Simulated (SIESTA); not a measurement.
Crystal: CsCdF3.

```
Cs Cd F
1.0
     4.48681    0.00000    0.00000
     0.00000    4.48681    0.00000
     0.00000    0.00000    4.48681
Cs Cd F
1 1 3
Cartesian
  0.0000 0.0000 0.0000
  2.2434 2.2434 2.2434
  2.2434 2.2434 0.0000
  2.2434 0.0000 2.2434
  0.0000 2.2434 2.2434
```

The cell is a database's computed one.

Base run:

```yaml
Program: SIESTA 5.4.2
Functional: PBEsol
Potentials_or_basis: PseudoDojo 0.4 standard (PBEsol files)
Basis: DZP (energy shift 0.003 Ry; two zetas on semicore shells; d shell added on Cs)
Grid_cutoff: 800 Ry
Energy_shift: 0.003 Ry
k_mesh: 6 × 6 × 6
Occupations: fermi-dirac, width 0.05 eV
Spin: no spin polarisation
```

Its results: band gap on the k mesh 3.25 eV, indirect (least direct gap 4.24 eV); pressure -1.1 GPa.

Problem. The run is repeated on the same cell with these changes: functional from PBEsol to LDA; potentials or basis from PseudoDojo 0.4 standard (PBEsol files) to PseudoDojo 0.4 standard (LDA files). What comes out?

Solution. Band gap on the k mesh 3.12 eV, indirect (least direct gap 4.10 eV); pressure -4.7 GPa.

Caveats: spin-orbit coupling is left out, which moves the levels of the heavy elements; the basis of atomic orbitals isn't converged, which shifts pressures, moduli and gaps.

Wall-clock times with 5 atoms in the input: LDA band structure, 50 s; PBEsol band structure, 55 s. They ran on one thread of AMD EPYC 9R45 (Zen 5). Launch command: `siesta < CsCdF3.fdf > CsCdF3.out 2>&1`. Each time covers all that its run computed. The hosts were shared with other jobs, which can slow a run.
